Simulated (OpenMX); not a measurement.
# TiSe2 under changes of volume

One of the cells (22.104 Å³/atom); the others are scaled copies at fixed shape and fractional positions:

```
Se Ti
1.0
     3.55942    0.00000    0.00000
    -1.77971    3.08255    0.00000
     0.00000    0.00000    6.04376
Se Ti
2 1
Direct
  0.66667 0.33333 0.74480
  0.33333 0.66667 0.25520
  0.00000 0.00000 0.00000
```

* Program: OpenMX 3.8.5
* Functional: PBE
* Potentials or basis: OpenMX 2013 PBE set, Se7.0-s3p2d2, Ti7.0-s3p2d2, fixed grid of 36 × 36 × 72 points
* k mesh: 9 × 9 × 5
* Occupations: fermi-dirac, width 0.05 eV
* Spin: no spin polarisation

```csv
volume (Å³/atom),energy over the lowest point (meV/atom),largest force (eV/Å)
20.371,?,?
20.804,14.53,0.702
21.237,4.84,0.470
22.104,0.00,0.053
22.538,3.89,0.135
22.971,11.40,0.311
```

Problem. What does the run at 20.371 Å³/atom give?

Solution. Energy over the lowest point 29.79 meV/atom; largest force 0.949 eV/Å.

Worked out: A Birch-Murnaghan fit of order 3 (a polynomial in V^(-2/3)) to the other rows has its minimum at 21.90 Å³/atom with B0 = V·E''(V) = 79 GPa and B' = 4.5 at fixed shape and positions, which overstates the stiffness. It gives 29.82 meV/atom at 20.371 Å³/atom, against the run's 29.79.

Energies are extrapolated to zero smearing.

Caveats: this functional lacks dispersion, which binds the layers, so the pressure and a relaxed spacing across them are unreliable; the basis of atomic orbitals isn't converged, which shifts pressures, moduli and gaps.

Run times: 6 timed runs behind this (PBE single point; inputs of 3 atoms) took 2.1 to 2.5 min of wall time each (median 2.2 min), on one thread of Intel Xeon 6975P-C (Granite Rapids). Launch command: `openmx TiSe2.dat -nt 1 > TiSe2.std`. The hosts were shared with other jobs.
